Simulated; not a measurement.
Structure: Sn₂S₃ (Pnma) from a database structure, at its r2SCAN+rVV10 minimum. Space group Pnma (No. 62), orthorhombic; a = 8.970 Å, b = 3.760 Å, c = 14.079 Å in the conventional setting, 23.74 Å³ an atom. Sn is surrounded by 6 S at 2.51–2.61 Å; Sn is surrounded by 4 S at 2.64–3.17 Å; S is surrounded by 4 Sn at 2.57–3.17 Å; S is surrounded by 3 Sn at 2.56–2.74 Å; S is surrounded by 3 Sn at 2.51–2.64 Å.

```yaml
crystal:
  lattice:
    - [8.96982, 0.00000, 0.00000]
    - [0.00000, 3.75973, 0.00000]
    - [0.00000, 0.00000, 14.07891]
  atoms:
    - { symbol: Sn, position: [0.33696, 0.75000, 0.55168] }
    - { symbol: Sn, position: [0.66304, 0.25000, 0.44832] }
    - { symbol: Sn, position: [0.83696, 0.75000, 0.94832] }
    - { symbol: Sn, position: [0.16304, 0.25000, 0.05168] }
    - { symbol: Sn, position: [0.97894, 0.75000, 0.33180] }
    - { symbol: Sn, position: [0.02106, 0.25000, 0.66820] }
    - { symbol: Sn, position: [0.47894, 0.75000, 0.16820] }
    - { symbol: Sn, position: [0.52106, 0.25000, 0.83180] }
    - { symbol: S, position: [0.48012, 0.75000, 0.39345] }
    - { symbol: S, position: [0.51988, 0.25000, 0.60655] }
    - { symbol: S, position: [0.98012, 0.75000, 0.10655] }
    - { symbol: S, position: [0.01988, 0.25000, 0.89345] }
    - { symbol: S, position: [0.83676, 0.75000, 0.50407] }
    - { symbol: S, position: [0.16324, 0.25000, 0.49593] }
    - { symbol: S, position: [0.33676, 0.75000, 0.99593] }
    - { symbol: S, position: [0.66324, 0.25000, 0.00407] }
    - { symbol: S, position: [0.21542, 0.75000, 0.71220] }
    - { symbol: S, position: [0.78458, 0.25000, 0.28780] }
    - { symbol: S, position: [0.71542, 0.75000, 0.78780] }
    - { symbol: S, position: [0.28458, 0.25000, 0.21220] }
```

3 runs of a plane-wave code on this cell differ in the functional (and in the settings that go with it). Levels are in eV from each run's valence top; v1 is the last filled band, c1 the first empty one.

Run A, mean stress +0.9 GPa (compression positive):

| point | v4 | v3 | v2 | v1 | c1 | c2 |
| --- | --- | --- | --- | --- | --- | --- |
| Γ | -1.30 | -0.83 | -0.10 | -0.05 | 1.07 | 1.20 |
| X | -0.86 | -0.86 | -0.60 | -0.60 | 0.95 | 0.95 |
| S | -1.30 | -1.30 | -1.30 | -1.30 | 1.37 | 1.37 |
| Y | -1.52 | -1.52 | -0.98 | -0.98 | 1.20 | 1.20 |
| Z | -1.14 | -1.14 | -0.07 | -0.07 | 0.87 | 0.87 |
| U | -0.69 | -0.69 | -0.55 | -0.55 | 0.85 | 0.85 |

Run B, mean stress +0.1 GPa (compression positive):

| point | v4 | v3 | v2 | v1 | c1 | c2 |
| --- | --- | --- | --- | --- | --- | --- |
| Γ | -1.48 | -0.89 | -0.10 | -0.07 | 2.15 | 2.29 |
| X | -0.94 | -0.94 | -0.64 | -0.64 | 2.01 | 2.01 |
| S | -1.40 | -1.40 | -1.40 | -1.40 | 2.46 | 2.46 |
| Y | -1.66 | -1.66 | -1.04 | -1.04 | 2.29 | 2.29 |
| Z | -1.27 | -1.27 | -0.07 | -0.07 | 1.91 | 1.91 |
| U | -0.75 | -0.75 | -0.61 | -0.61 | 1.91 | 1.91 |

Run C, mean stress +2.7 GPa (compression positive):

| point | v4 | v3 | v2 | v1 | c1 | c2 |
| --- | --- | --- | --- | --- | --- | --- |
| Γ | -1.20 | -0.78 | -0.10 | -0.06 | 0.88 | 1.00 |
| X | -0.85 | -0.85 | -0.59 | -0.59 | 0.75 | 0.75 |
| S | -1.21 | -1.21 | -1.21 | -1.21 | 1.15 | 1.15 |
| Y | -1.41 | -1.41 | -0.94 | -0.94 | 0.99 | 0.99 |
| Z | -1.09 | -1.09 | -0.07 | -0.07 | 0.67 | 0.67 |
| U | -0.67 | -0.67 | -0.52 | -0.52 | 0.65 | 0.65 |

**Question.** Match the runs to PBE, r2SCAN, PBE0.

**Answer.** A is r2SCAN, B is PBE0, C is PBE. In order of the gap: PBE 0.64, r2SCAN 0.83, PBE0 1.88 eV.

No spin polarisation and no zero-point or thermal motion.

Spin-orbit coupling is left out, which matters wherever the heavy atoms make up the band edges.

The stress of a hybrid is loosely converged in these runs.

The meshes of the hybrids are coarse, so their gaps aren't converged to the digits shown.

Cost: 5 timed runs behind this (inputs of 20 atoms) took 12 s to 2.5 min of wall time each (median 75 s), on one NVIDIA H100 GPU, with 2 threads of AMD EPYC 7R13 (Zen 3). Of these: r2SCAN single point, 12 s; PBE band structure, 24 s; r2SCAN+rVV10 relaxation, 75 s; PBE0 single point, 2.5 min. Each time covers all that its run computed. The hosts were shared, and the program was a development build.
